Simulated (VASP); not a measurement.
# GaP (P6_3mc) in VASP: settings compared, part 2 of 2

VASP 6.6.1. Earlier steps stand in the parts before.

**4. Phonons, PBE**

Input file POSCAR:

```
GaP
1.0
    3.8417188846      0.0000000000      0.0000000000
   -1.9208594423      3.3270261483      0.0000000000
    0.0000000000      0.0000000000      6.3329327300
Ga P
2 2
Direct
    0.3333333333      0.6666666667      0.0000544900
    0.6666666667      0.3333333333      0.5000544900
    0.3333333333      0.6666666667      0.3739455100
    0.6666666667      0.3333333333      0.8739455100
```

Input file INCAR.step1:

```
SYSTEM = GaP
  PREC = Accurate
  ENCUT = 600
  EDIFF = 1E-8
  ISMEAR = -1
  SIGMA = 0.05
  LREAL = .False.
  LASPH = .True.
  NELM = 80
  ALGO = Normal
  ISIF = 3
  LWAVE = .False.
  LCHARG = .False.
  GGA = PE
  IBRION = 2
  NSW = 40
  EDIFFG = -0.002
```

Input file INCAR.step2:

```
SYSTEM = GaP
  PREC = Accurate
  ENCUT = 600
  EDIFF = 1E-8
  ISMEAR = -1
  SIGMA = 0.05
  LREAL = .False.
  LASPH = .True.
  NELM = 80
  ALGO = Normal
  ISIF = 2
  LWAVE = .False.
  LCHARG = .False.
  GGA = PE
  IBRION = 8
  NSW = 1
```

Input file KPOINTS:

```
Automatic mesh
0
Gamma
  6 6 3
  0 0 0
```

Potentials or basis: VASP PAW PBE potentials, release 64 (Ga_d, P).

The run is started by

```console
cat potpaw_PBE.64/Ga_d/POTCAR potpaw_PBE.64/P/POTCAR > POTCAR
cp INCAR.step1 INCAR
mpirun -np 1 vasp_std > vasp.out
cp CONTCAR POSCAR
cp INCAR.step2 INCAR
mpirun -np 1 vasp_std > vasp.out
```

OUTCAR:

```text
SYSTEM = GaP
   PREC = Accurate
   ENCUT = 600
   EDIFF = 1E-8
   ISMEAR = -1
   LREAL = .False.
   LASPH = .True.
   NELM = 80
   ISIF = 2
   GGA = PE
   IBRION = 8
   NSW = 1

 ion  position               nearest neighbor table
   1  0.333  0.667  1.000-   4 2.38   4 2.38   4 2.38   3 2.39
   2  0.667  0.333  0.500-   3 2.38   3 2.38   3 2.38   4 2.39
   3  0.333  0.667  0.374-   2 2.38   2 2.38   2 2.38   1 2.39
   4  0.667  0.333  0.874-   1 2.38   1 2.38   1 2.38   2 2.39

  LATTYP: Found a hexagonal cell.
 ALAT       =     3.8818801390
 C/A-ratio  =     1.6472180869

  Lattice vectors:

 A1 = (   3.8818801390,   0.0000000000,   0.0000000000)
 A2 = (  -1.9409400695,   3.3618068149,   0.0000000000)
 A3 = (   0.0000000000,   0.0000000000,   6.3943031762)

Analysis of symmetry for initial positions (statically):
=====================================================================
 Subroutine PRICEL returns:
 Original cell was already a primitive cell.

 Routine SETGRP: Setting up the symmetry group for a
 hexagonal supercell.

 Subroutine GETGRP returns: Found 12 space group operations
 (whereof  6 operations were pure point group operations)
 out of a pool of 24 trial point group operations.

[... 564 lines left out ...]
  ---------------------------------------------------
  free energy    TOTEN  =        -0.05950920 eV

  energy without entropy =       -0.05950920

------------------------ aborting loop because EDIFF is reached ----------------------------------------

 INTERNAL STRAIN TENSOR  FOR ION    3  DIRECTION 3   (eV/Angst):
 -----------------------------------------------------------------------------
     3.95176  0.00000  0.00000
    -0.00000  3.95176  0.00000
     0.00000  0.00000 -7.00128

 INTERNAL STRAIN TENSOR FOR ION    4 for displacements in x,y,z  (eV/Angst):
          X           Y           Z          XY          YZ          ZX
  --------------------------------------------------------------------------------
  x     0.00000    -0.00000     0.00000     6.37461    -0.00000     4.51621
  y     6.37461    -6.37461     0.00000     0.00000     4.01520     0.00000
  z     3.95176     3.95176    -7.00128     0.00000     0.00000     0.00000

 SECOND DERIVATIVES (NOT SYMMETRIZED)
 ------------------------------------
               1X          1Y          1Z          2X          2Y          2Z          3X          3Y          3Z          4X          4Y          4Z
  1X    -9.025173    0.000000   -0.000000   -0.369135   -0.000000    0.000000    0.727151   -0.000000    0.000000    8.667157    0.000000    0.000000
  1Y     0.000000   -9.025173    0.000000    0.000000   -0.369135    0.000000    0.000000    0.727151    0.000000    0.000000    8.667157    0.000000
  1Z     0.000000    0.000000  -11.161905    0.000000    0.000000    1.955779    0.000000    0.000000    5.308669    0.000000    0.000000    3.897458
  2X    -0.369135   -0.000000    0.000000   -9.025173    0.000000   -0.000000    8.667157    0.000000   -0.000000    0.727151   -0.000000    0.000000
  2Y     0.000000   -0.369135   -0.000000   -0.000000   -9.025173    0.000000    0.000000    8.667157   -0.000000    0.000000    0.727151    0.000000
  2Z     0.000000    0.000000    1.955779   -0.000000    0.000000  -11.161905    0.000000    0.000000    3.897458    0.000000   -0.000000    5.308669
  3X     0.725128   -0.000000   -0.000000    8.663215    0.000000    0.000000   -9.457244    0.000000    0.000000    0.068900   -0.000000    0.000000
  3Y     0.000000    0.725128    0.000000    0.000000    8.663215    0.000000    0.000000   -9.457244    0.000000    0.000000    0.068900    0.000000
  3Z     0.000000    0.000000    5.278708    0.000000   -0.000000    3.915570    0.000000    0.000000  -11.643058    0.000000    0.000000    2.448780
  4X     8.663215    0.000000    0.000000    0.725128   -0.000000    0.000000    0.068900    0.000000    0.000000   -9.457244    0.000000    0.000000
  4Y     0.000000    8.663215   -0.000000   -0.000000    0.725128    0.000000    0.000000    0.068900    0.000000    0.000000   -9.457244    0.000000
  4Z     0.000000    0.000000    3.915570    0.000000    0.000000    5.278708    0.000000    0.000000    2.448780    0.000000    0.000000  -11.643058

 Eigenvectors and eigenvalues of the dynamical matrix
 ----------------------------------------------------

   1 f  =   10.582899 THz    66.494316 2PiTHz  353.007514 cm-1    43.767334 meV
             X         Y         Z           dx          dy          dz
     -0.000000  2.241205  6.394038     0.000000   -0.000000   -0.077668
      1.940940  1.120602  3.196886     0.000000   -0.000000    0.077668
     -0.000000  2.241205  2.391735    -0.000000    0.000000    0.702828
      1.940940  1.120602  5.588886    -0.000000    0.000000   -0.702828
[... 71 lines left out ...]
  12 f/i=    0.003043 THz     0.019121 2PiTHz    0.101510 cm-1     0.012586 meV
             X         Y         Z           dx          dy          dz
     -0.000000  2.241205  6.394038    -0.000000   -0.000000    0.588273
      1.940940  1.120602  3.196886    -0.000000   -0.000000    0.588273
     -0.000000  2.241205  2.391735    -0.000000   -0.000000    0.392346
      1.940940  1.120602  5.588886    -0.000000   -0.000000    0.392346

--------------------------------------------------------------------------------------------------------

 ELASTIC MODULI CONTR FROM IONIC RELAXATION (kBar)
 Direction    XX          YY          ZZ          XY          YZ          ZX
 --------------------------------------------------------------------------------
 XX        -229.7939     99.3937    115.6575     -0.0000      0.0000     -0.0000
 YY          99.3937   -229.7939    115.6575      0.0000     -0.0000      0.0000
 ZZ         115.6575    115.6575   -205.1631     -0.0000     -0.0000     -0.0000
 XY          -0.0000      0.0000     -0.0000   -164.5938     -0.0000      0.0000
 YZ          -0.0000     -0.0000     -0.0000     -0.0000    -65.2941      0.0000
 ZX          -0.0000      0.0000     -0.0000      0.0000      0.0000    -81.6705
 --------------------------------------------------------------------------------
```

OUTCAR.step1:

```text
SYSTEM = GaP
   PREC = Accurate
   ENCUT = 600
   EDIFF = 1E-8
   ISMEAR = -1
   LREAL = .False.
   LASPH = .True.
   NELM = 80
   ISIF = 3
   GGA = PE
   IBRION = 2
   NSW = 40
   EDIFFG = -0.002

[... 430 lines left out ...]
 fundamental gap:      1.2792148502
 Fermi energy:         5.1018628408

 k-point     1 :       0.0000    0.0000    0.0000
  band No.  band energies     occupation
      1     -10.2319      2.00000
      2     -10.1595      2.00000
      3     -10.1551      2.00000
      4     -10.1551      2.00000
      5     -10.1420      2.00000
      6     -10.1420      2.00000
[... 370 lines left out ...]
  FREE ENERGIE OF THE ION-ELECTRON SYSTEM (eV)
  ---------------------------------------------------
  free  energy   TOTEN  =       -18.1945425371 eV

  energy  without entropy=      -18.1945424291  energy(sigma->0) =      -18.19454248

 reached required accuracy - stopping structural energy minimisation
```

Hardware: 1 thread of AMD EPYC 9R45 (Zen 5), shared host.

Results:

```yaml
Relaxed_volume: 20.86 Å³/atom
Relaxed_cell: a = 3.882 Å, b = 3.882 Å, c = 6.394 Å, α = 90.00°, β = 90.00°, γ = 120.00°
Space_group_after_relaxing_to_0.05_Å: P6_3mc (No. 186)
Highest_phonon_frequency_at_Γ_LO-TO_splitting_left_out: 353 cm⁻¹
```

Step by step:
```
step  energy change (eV)  largest force (eV/Å)  pressure (GPa)  volume (Å³)
   1              0.0000                0.0049            2.49        80.94
   2             -0.0146                0.0162           -1.09        84.68
   3             -0.0188                0.0098            0.00        83.44
   4             -0.0188                0.0101           -0.04        83.49
   5             -0.0189                0.0028            0.02        83.43
   6             -0.0189                0.0024            0.03        83.43
   7             -0.0189                0.0008            0.00        83.45
```

Final structure:
```xyz
4
Lattice="3.8819 0.0000 0.0000 -1.9409 3.3618 0.0000 0.0000 0.0000 6.3943" Properties=species:S:1:pos:R:3 pbc="T T T"
Ga    0.0000    2.2412    6.3940
Ga    1.9409    1.1206    3.1969
P     0.0000    2.2412    2.3917
P     1.9409    1.1206    5.5889
```

Phonon frequencies in cm⁻¹ (negative: imaginary):
```
              q point                              frequencies
(0.000, 0.000, 0.000)  0 0 0 77 77 224 334 334 342 345 345 353
```

**5. Elastic constants, PBE**

POSCAR is that of step 4.

Input file INCAR.step1:

```
SYSTEM = GaP
PREC = Accurate
ENCUT = 600
EDIFF = 1E-8
ISMEAR = -1
SIGMA = 0.05
LREAL = .False.
LASPH = .True.
NELM = 100
ALGO = Normal
ISIF = 3
LWAVE = .False.
LCHARG = .False.
GGA = PE
IBRION = 2
NSW = 40
EDIFFG = -0.002
```

Input file INCAR.step2:

```
SYSTEM = GaP
PREC = Accurate
ENCUT = 600
EDIFF = 1E-8
ISMEAR = -1
SIGMA = 0.05
LREAL = .False.
LASPH = .True.
NELM = 100
ALGO = Normal
ISIF = 3
LWAVE = .False.
LCHARG = .False.
GGA = PE
IBRION = 6
NFREE = 2
POTIM = 0.015
NSW = 1
```

KPOINTS is that of step 4.

The run is started by

```console
cat potpaw_PBE.64/Ga_d/POTCAR potpaw_PBE.64/P/POTCAR > POTCAR
cp INCAR.step1 INCAR
mpirun -np 1 vasp_std > vasp.out
cp CONTCAR POSCAR
cp INCAR.step2 INCAR
mpirun -np 1 vasp_std > vasp.out
```

The run converged. Its results:

- Relaxed volume: 20.86 Å³/atom
- Relaxed cell: a = 3.882 Å, b = 3.882 Å, c = 6.394 Å, α = 90.00°, β = 90.00°, γ = 120.00°
- Space group after relaxing (to 0.05 Å): P6_3mc (No. 186)
- Voigt bulk modulus: 76 GPa
- Highest phonon frequency at Γ, LO-TO splitting left out: 353 cm⁻¹

The path:
```csv
step,energy change (eV),largest force (eV/Å),pressure (GPa),volume (Å³)
1,0.0000,0.0049,2.49,80.94
2,-0.0146,0.0162,-1.09,84.68
3,-0.0188,0.0098,0.00,83.44
4,-0.0188,0.0101,-0.04,83.49
5,-0.0189,0.0028,0.02,83.43
6,-0.0189,0.0024,0.03,83.43
7,-0.0189,0.0008,0.00,83.45
```

Final structure:
```
CELL_PARAMETERS angstrom
3.88188 0.00000 0.00000
-1.94094 3.36181 0.00000
0.00000 0.00000 6.39430
ATOMIC_POSITIONS crystal
Ga 0.33333 0.66667 0.99996
Ga 0.66667 0.33333 0.49996
P 0.33333 0.66667 0.37404
P 0.66667 0.33333 0.87404
```

Phonon frequencies in cm⁻¹ (negative: imaginary):
```tsv
q point	frequencies
(0.000, 0.000, 0.000)	0 0 0 77 77 224 334 334 342 345 345 353
```

Elastic tensor in Voigt notation (GPa, in the Cartesian axes of the cell as first typed):
```
151  47  29   0   0   0
 47 151  29   0   0   0
 29  29 175   0   0   0
  0   0   0  42   0   0
  0   0   0   0  42   0
  0   0   0   0   0  52
```

Clamped-ion elastic tensor (GPa):
```
175  36  18   0   0   0
 36 175  18   0   0   0
 18  18 196   0   0   0
  0   0   0  50   0   0
  0   0   0   0  50   0
  0   0   0   0   0  70
```

**6. Phonons, PBEsol**

POSCAR is that of step 5.

Input file INCAR.step1:

```
SYSTEM = GaP
PREC = Accurate
ENCUT = 600
EDIFF = 1E-8
ISMEAR = -1
SIGMA = 0.05
LREAL = .FALSE.
LASPH = .TRUE.
NELM = 80
ALGO = Fast
ISIF = 3
LWAVE = .FALSE.
LCHARG = .FALSE.
GGA = PS
IBRION = 2
NSW = 40
EDIFFG = -0.002
```

Input file INCAR.step2:

```
SYSTEM = GaP
PREC = Accurate
ENCUT = 600
EDIFF = 1E-8
ISMEAR = -1
SIGMA = 0.05
LREAL = .FALSE.
LASPH = .TRUE.
NELM = 80
ALGO = Fast
ISIF = 2
LWAVE = .FALSE.
LCHARG = .FALSE.
GGA = PS
IBRION = 6
NFREE = 2
POTIM = 0.015
NSW = 1
```

Input file KPOINTS:

```
regular mesh
0
G
  6 6 3
  0 0 0
```

Potentials or basis: VASP PAW PBE potentials, release 64 (Ga_d, P).

The run is started by

```console
cat potpaw_PBE.64/Ga_d/POTCAR potpaw_PBE.64/P/POTCAR > POTCAR
cp INCAR.step1 INCAR
mpirun -np 1 vasp_std > vasp.out
cp CONTCAR POSCAR
cp INCAR.step2 INCAR
mpirun -np 1 vasp_std > vasp.out
```

OUTCAR:

```text
SYSTEM = GaP
   PREC = Accurate
   ENCUT = 600
   EDIFF = 1E-8
   ISMEAR = -1
   LREAL = .FALSE.
   LASPH = .TRUE.
   NELM = 80
   ISIF = 2
   GGA = PS
   IBRION = 6
   NFREE = 2
   POTIM = 0.015
   NSW = 1

 ion  position               nearest neighbor table
   1  0.333  0.667  0.000-   4 2.35   4 2.35   4 2.35   3 2.36
   2  0.667  0.333  0.500-   3 2.35   3 2.35   3 2.35   4 2.36
   3  0.333  0.667  0.374-   2 2.35   2 2.35   2 2.35   1 2.36
[... 976 lines left out ...]
          X           Y           Z          XY          YZ          ZX
  --------------------------------------------------------------------------------
  x     0.00000     0.00000    -0.00000     7.38419    -0.00000     5.10995
  y     7.38419    -7.38419     0.00000     0.00000     5.10995     0.00000
  z     4.59475     4.59475    -8.22437     0.00000     0.00000     0.00000

 Eigenvectors and eigenvalues of the dynamical matrix
 ----------------------------------------------------

   1 f  =   10.948552 THz    68.791781 2PiTHz  365.204385 cm-1    45.279552 meV
             X         Y         Z           dx          dy          dz
     -0.000000  2.212751  0.000329     0.000000    0.000000    0.096015
      1.916298  1.106375  3.158378     0.000000    0.000000   -0.096015
     -0.000000  2.212751  2.361892    -0.000000   -0.000000   -0.700558
      1.916298  1.106375  5.519940    -0.000000   -0.000000    0.700558
[... 71 lines left out ...]
  12 f/i=    0.008991 THz     0.056493 2PiTHz    0.299910 cm-1     0.037184 meV
             X         Y         Z           dx          dy          dz
     -0.000000  2.212751  0.000329    -0.000000   -0.000000   -0.588057
      1.916298  1.106375  3.158378    -0.000000   -0.000000   -0.588057
     -0.000000  2.212751  2.361892    -0.000000   -0.000000   -0.392669
      1.916298  1.106375  5.519940    -0.000000   -0.000000   -0.392669

 ELASTIC MODULI CONTR FROM IONIC RELAXATION (kBar)
 Direction    XX          YY          ZZ          XY          YZ          ZX
 --------------------------------------------------------------------------------
 XX        -299.4255    128.9653    152.2264      0.0000     -0.0000      0.0000
 YY         128.9653   -299.4255    152.2264     -0.0000      0.0000     -0.0000
 ZZ         152.2264    152.2264   -271.8863      0.0000     -0.0000      0.0000
 XY           0.0000     -0.0000      0.0000   -214.1954      0.0000      0.0000
 YZ          -0.0000      0.0000     -0.0000      0.0000   -103.4011      0.0000
 ZX           0.0000     -0.0000      0.0000     -0.0000      0.0000   -103.4012
 --------------------------------------------------------------------------------
```

What came out:

- Relaxed volume: 20.09 Å³/atom
- Relaxed cell: a = 3.833 Å, b = 3.833 Å, c = 6.316 Å, α = 90.00°, β = 90.00°, γ = 120.00°
- Space group after relaxing (to 0.05 Å): P6_3mc (No. 186)
- Highest phonon frequency at Γ, LO-TO splitting left out: 365 cm⁻¹

The path:
```tsv
step	energy change (eV)	largest force (eV/Å)	pressure (GPa)	volume (Å³)
1	0.0000	0.0005	-0.61	80.94
2	-0.0009	0.0001	0.33	80.04
3	-0.0012	0.0000	0.00	80.35
```

Final structure:
```
Ga P
1.0
     3.83260    0.00000    0.00000
    -1.91630    3.31913    0.00000
     0.00000    0.00000    6.31610
Ga P
2 2
Direct
  0.33333 0.66667 0.00005
  0.66667 0.33333 0.50005
  0.33333 0.66667 0.37395
  0.66667 0.33333 0.87395
```

Phonon frequencies in cm⁻¹ (negative: imaginary):
```csv
q point,frequencies
"(0.000, 0.000, 0.000)",0 0 0 75 75 229 347 347 354 357 357 365
```

Caveat: the PAW data sets were made with another functional, which shifts forces and pressure a little.

**7. Elastic constants, PBEsol**

POSCAR is that of step 6.

Input file INCAR.step1:

```
  PREC = Accurate
  ENCUT = 600
  EDIFF = 1E-8
  ISMEAR = -1
  SIGMA = 0.05
  LREAL = False
  LASPH = True
  NELM = 60
  ALGO = Normal
  ISIF = 3
  LWAVE = False
  LCHARG = False
  GGA = PS
  IBRION = 2
  NSW = 40
  EDIFFG = -0.002
```

Input file INCAR.step2:

```
  PREC = Accurate
  ENCUT = 600
  EDIFF = 1E-8
  ISMEAR = -1
  SIGMA = 0.05
  LREAL = False
  LASPH = True
  NELM = 60
  ALGO = Normal
  ISIF = 3
  LWAVE = False
  LCHARG = False
  GGA = PS
  IBRION = 6
  NFREE = 2
  POTIM = 0.015
  NSW = 1
```

Input file KPOINTS:

```
Automatic mesh
0
Gamma
  6 6 3
```

The run is started by

```console
cat potpaw_PBE.64/Ga_d/POTCAR potpaw_PBE.64/P/POTCAR > POTCAR
cp INCAR.step1 INCAR
mpirun -np 1 vasp_std > vasp.out
cp CONTCAR POSCAR
cp INCAR.step2 INCAR
mpirun -np 1 vasp_std > vasp.out
```

Results (log left out):

- Relaxed volume: 20.09 Å³/atom
- Relaxed cell: a = 3.833 Å, b = 3.833 Å, c = 6.316 Å, α = 90.00°, β = 90.00°, γ = 120.00°
- Space group after relaxing (to 0.05 Å): P6_3mc (No. 186)
- Voigt bulk modulus: 85 GPa
- Highest phonon frequency at Γ, LO-TO splitting left out: 365 cm⁻¹

The path:
| step | energy change (eV) | largest force (eV/Å) | pressure (GPa) | volume (Å³) |
| --- | --- | --- | --- | --- |
| 1 | 0.0000 | 0.0005 | -0.62 | 80.94 |
| 2 | -0.0008 | 0.0001 | 0.34 | 80.03 |
| 3 | -0.0012 | 0.0000 | 0.00 | 80.35 |

Final structure:
```
CELL_PARAMETERS angstrom
3.83263 0.00000 0.00000
-1.91632 3.31916 0.00000
0.00000 0.00000 6.31620
ATOMIC_POSITIONS crystal
Ga 0.33333 0.66667 0.00005
Ga 0.66667 0.33333 0.50005
P 0.33333 0.66667 0.37395
P 0.66667 0.33333 0.87395
```

Phonon frequencies in cm⁻¹ (negative: imaginary):
| q point | frequencies |
| --- | --- |
| (0.000, 0.000, 0.000) | 0 0 0 74 74 229 347 347 354 357 357 365 |

Elastic tensor in Voigt notation (GPa, in the Cartesian axes of the cell as first typed):
```
162  54  35   0   0   0
 54 162  35   0   0   0
 35  35 191   0   0   0
  0   0   0  43   0   0
  0   0   0   0  43   0
  0   0   0   0   0  54
```

Clamped-ion elastic tensor (GPa):
```
192  41  20   0   0   0
 41 192  20   0   0   0
 20  20 218   0   0   0
  0   0   0  53   0   0
  0   0   0   0  53   0
  0   0   0   0   0  75
```

Caveat: the PAW data sets were made with another functional, which shifts forces and pressure a little.
